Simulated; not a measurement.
Wanted: the native input for a run.

| Quantity | Value |
| --- | --- |
| Task | band structure |
| Functional | LDA |
| Potentials or basis | built-in PAW |
| Cutoff | 420 eV (not typed: the program's choice for these potentials) |
| k mesh | 5 × 5 × 7 |
| Occupations | fermi-dirac, width 0.05 eV |
| Spin | no spin polarisation |
| Path | [["G", "M", "K", "G", "A", "L", "H", "A"], ["L", "M"], ["K", "H"]] |
| Points for each segment of the path | 10 |

ZrPRu:

```
CELL_PARAMETERS angstrom
6.45438 0.00000 0.00000
-3.22719 5.58966 0.00000
0.00000 0.00000 3.80105
ATOMIC_POSITIONS crystal
Ru 0.00000 0.24439 0.50000
Ru 0.24439 0.00000 0.50000
Ru 0.75561 0.75561 0.50000
Zr 0.00000 0.58407 0.00000
Zr 0.58407 0.00000 0.00000
Zr 0.41593 0.41593 0.00000
P 0.00000 0.00000 0.00000
P 0.33333 0.66667 0.50000
P 0.66667 0.33333 0.50000
```

The cell is a database's computed one.

These files were run (other wordings do the same):

input.yaml

```yaml
crystal:
  lattice:
    - [6.4543810399, 0.0, 0.0]
    - [-3.22719052, 5.5896579463, 0.0]
    - [0.0, 0.0, 3.80104855]
  atoms:
    - { symbol: Ru, position: [0.0, 0.24439269, 0.5] }
    - { symbol: Ru, position: [0.24439269, 0.0, 0.5] }
    - { symbol: Ru, position: [0.75560731, 0.75560731, 0.5] }
    - { symbol: Zr, position: [0.0, 0.58407478, 0.0] }
    - { symbol: Zr, position: [0.58407478, 0.0, 0.0] }
    - { symbol: Zr, position: [0.41592522, 0.41592522, 0.0] }
    - { symbol: P, position: [0.0, 0.0, 0.0] }
    - { symbol: P, position: [0.3333333333, 0.6666666667, 0.5] }
    - { symbol: P, position: [0.6666666667, 0.3333333333, 0.5] }
hamiltonian:
  xc: lda
  pseudopotentials: { kind: paw }
kpoints:
  mp_grid: { grid: [5, 5, 7] }
  band_path:
    path:
      - [[0.0, 0.0, 0.0], [0.5, 0.0, 0.0], [0.3333333333, 0.3333333333, 0.0], [0.0, 0.0, 0.0], [0.0, 0.0, 0.5], [0.5, 0.0, 0.5], [0.3333333333, 0.3333333333, 0.5], [0.0, 0.0, 0.5]]
      - [[0.5, 0.0, 0.5], [0.5, 0.0, 0.0]]
      - [[0.3333333333, 0.3333333333, 0.0], [0.3333333333, 0.3333333333, 0.5]]
    npoints: 10
scf:
  occupations: { method: fermi_dirac, width: 0.05 }
  n_extra_bands: 22
output:
  forces: true
  stress: true
  eigenvalues: true
  fatbands: true
```

Potentials or basis: built-in PAW.

The run is started by

```bash
$ dft run input.yaml --threads 4 --pin off --max-ram 11264MiB --backend cpu --events-out ev --progress --plain --runs-dir out
```

Results of the run:

| Quantity | Value |
| --- | --- |
| Pressure | -8.6 GPa |
| Largest force | 0.100 eV/Å |
| Band gap on the k mesh | none (metal or under the smearing width) |

Caveat: the PAW data sets come from PBE, with cores solved anew for the run's functional, which leaves a small shift of forces and pressure.

Wall time 40 s on 4 threads of Intel(R) Xeon(R) Processor @ 2.50GHz (Skylake/Cascade Lake), on a shared host, peak memory 0.86 GiB.
